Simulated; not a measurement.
**Settings compared: LiIrF6**

Input:

```yaml
crystal:
  lattice:
    - [2.545773, 4.409409, 0.0]
    - [-2.545773, 4.409409, 0.0]
    - [-2.545773, 1.4698, 4.568981]
  atoms:
    - { symbol: Li, position: [0.5, 0.0, 0.5] }
    - { symbol: Ir, position: [0.0, 0.0, 0.0] }
    - { symbol: F, position: [0.238, 0.1248, 0.7609] }
    - { symbol: F, position: [0.6372, 0.4771, 0.7609] }
    - { symbol: F, position: [0.8857, 0.8763, 0.7609] }
    - { symbol: F, position: [0.762, 0.8752, 0.2391] }
    - { symbol: F, position: [0.3628, 0.5229, 0.2391] }
    - { symbol: F, position: [0.1143, 0.1237, 0.2391] }
  symmetry: { tolerance: 0.0003 }
kpoints:
  mp_grid: { grid: [5, 5, 5], shift: [0, 0, 0] }
magnetization:
  spin_polarized: false
scf:
  occupations: { method: fermi_dirac, width: 0.0673 }
hamiltonian:
  pseudopotentials: { kind: paw }
  xc: r2scan
total_charge: 2
basis:
  ecutwfc: 500
output:
  forces: true
  stress: true
  eigenvalues: true
  write_density: true
  write_potential: true
  elf: true
  volumetric_format: npy
```

Launch command:

```bash
dft run input.yaml --threads 1 --pin off --max-ram 2560MiB --backend cpu --events-out ev --progress --plain --runs-dir out
```

Origin of the cell: a database entry, scaled a little.

Output of this run (shortened):

```
SCF iter   1: F=—  HF=-17015.589230 eV  Δρ=6.48e-2  dr2=2.99e0  dr2_τ=3.41e-1  defer=1
SCF iter   2: F=—  HF=-17014.638087 eV  Δρ=2.08e-2  dr2=2.78e-1  dr2_τ=8.78e-2  defer=36
SCF iter   3: F=—  HF=-17014.802628 eV  Δρ=8.22e-3  dr2=9.93e-2  dr2_τ=2.89e-3  defer=36
SCF iter   4: F=—  HF=-17014.803198 eV  Δρ=4.69e-3  dr2=4.75e-2  dr2_τ=5.25e-4  defer=36
SCF iter   5: F=—  HF=-17014.800117 eV  Δρ=4.41e-3  dr2=2.72e-2  dr2_τ=4.14e-4  defer=36
SCF iter   6: F=—  HF=-17014.798939 eV  Δρ=4.44e-3  dr2=1.74e-2  dr2_τ=8.32e-4  defer=36
SCF iter   7: F=—  HF=-17014.796510 eV  Δρ=1.21e-3  dr2=1.31e-3  dr2_τ=1.39e-4  defer=36
SCF iter   8: F=—  HF=-17014.796501 eV  Δρ=1.53e-4  dr2=1.15e-5  dr2_τ=3.44e-6  defer=36
SCF iter   9: F=—  HF=-17014.796526 eV  Δρ=2.28e-5  dr2=6.14e-7  dr2_τ=8.52e-8  defer=36
SCF iter  10: F=-17014.796527 eV  HF=-17014.796527 eV  Δρ=8.74e-6  dr2=5.77e-8  dr2_τ=9.68e-9
SCF 1 converged in 10 iterations: F = -17014.796527 eV  dr2 = 5.77e-8
SCF converged after 10 iterations
Free energy (F): -17014.796527 eV
Harris-Foulkes:  -17014.796527 eV  (|F-HF|=1.58e-9)
Internal energy: -17014.605613 eV  (E = F + TS)
E sigma→0 (E₀):  -17014.701070 eV
Entropy (-TS):   -0.190914 eV (-23.864 meV/atom)
Fermi energy:    0.940111 eV
--- Per-component energies (eV) ---
  E_band       = -956.397226
  E_kinetic    = 1831.770048
  E_local      = -6523.366843  (includes V_loc(G=0)·N_el)
  E_nonlocal   = 467.799329
  E_hartree    = 2426.710212
  E_xc         = -711.806985
  E_vxc        = -1004.008641  (∫ρ·V_xc dr)
  E_paw        = -10475.616542  (= ΣΔE_a)
  E_vpaw       = -653.395200  (= ΣTr[D̂ρ^β])
  E_aug_tail   = 0.005873  (compensation charges beyond the density's cutoff)
  E_vtau       = 71.380839  (kinetic-family band-sum trace: ∫τ·v_τ [+ j·A + Jᵃ·Aᵃ] dr)
  E_ewald      = -4029.595461
  E_core_change = -0.505243  (= ΣΔE_core)
  E_smearing   = -0.190914  (= −TS)
  E_deformation_potential = 22.806803  (in the stress; not in F)
  Σ components = -17014.796527   (vs F -17014.796527, Δ=0.00e0)
--- Forces (eV/Å), atoms counted from 1 ---
[… 3 lines left out …]
  atom   4  F      1.588861    -0.295871     1.224645
  atom   5  F     -0.538199     1.523928     1.224646
  atom   6  F      1.050661     1.228059    -1.224645
  atom   7  F     -1.588861     0.295871    -1.224645
  atom   8  F      0.538199    -1.523928    -1.224646
  max |Σ_I F_I| component: 8.88e-16 eV/Å
--- Stress (GPa, compression-positive) ---
       -9.078549      -0.000005      -0.000000
        0.000005      -9.078549       0.000000
        0.000000       0.000000      -9.566152
  P = ⅓ Tr σ = -9.2411 GPa (-92.411 kbar)
```

The same input was run again with these changes:

1. `basis.ecutrho_ratio` default → 8; `hamiltonian.xc` r2scan → pbesol
2. `scf.occupations.method` fermi_dirac → cold; `scf.occupations.width` 0.0673 → 0.005; `scf.initial_density.chi_scale` default → 0.0
3. `accuracy` default → high
4. `crystal.lattice` scaled; `scf.max_iter` default → 75

```json
{"run": "base", "end": "converged", "SCF iterations": "10", "P (GPa)": "–", "max force component (eV/Å)": "1.589", "moment (μB)": "–", "ΔE(σ→0) (meV/atom)": "0"}
{"run": "1", "end": "converged", "SCF iterations": "10", "P (GPa)": "–", "max force component (eV/Å)": "1.516", "moment (μB)": "–", "ΔE(σ→0) (meV/atom)": "–"}
{"run": "2", "end": "converged", "SCF iterations": "11", "P (GPa)": "–", "max force component (eV/Å)": "1.577", "moment (μB)": "–", "ΔE(σ→0) (meV/atom)": "1.95"}
{"run": "3", "end": "converged", "SCF iterations": "13", "P (GPa)": "–", "max force component (eV/Å)": "1.589", "moment (μB)": "–", "ΔE(σ→0) (meV/atom)": "0.00"}
{"run": "4", "end": "converged", "SCF iterations": "37", "P (GPa)": "–", "max force component (eV/Å)": "0.423", "moment (μB)": "–", "ΔE(σ→0) (meV/atom)": "–"}
```

Energies are compared only where functional, datasets, charge and starting cell are the same.

Not properties of the system: run 4 (a lattice typed in bohr).

Caveats of the base run: charged cell with a uniform background, whose pressure depends on convention; no moments, though an odd count or open d shells may carry them; no spin-orbit coupling, though heavy elements are present; the k mesh is coarse if the cell is a metal.

The base run took 14 s on 1 thread of Intel(R) Xeon(R) 6975P-C (Granite Rapids), with other jobs on the host, peak memory 0.72 GiB, from the program's own first density.
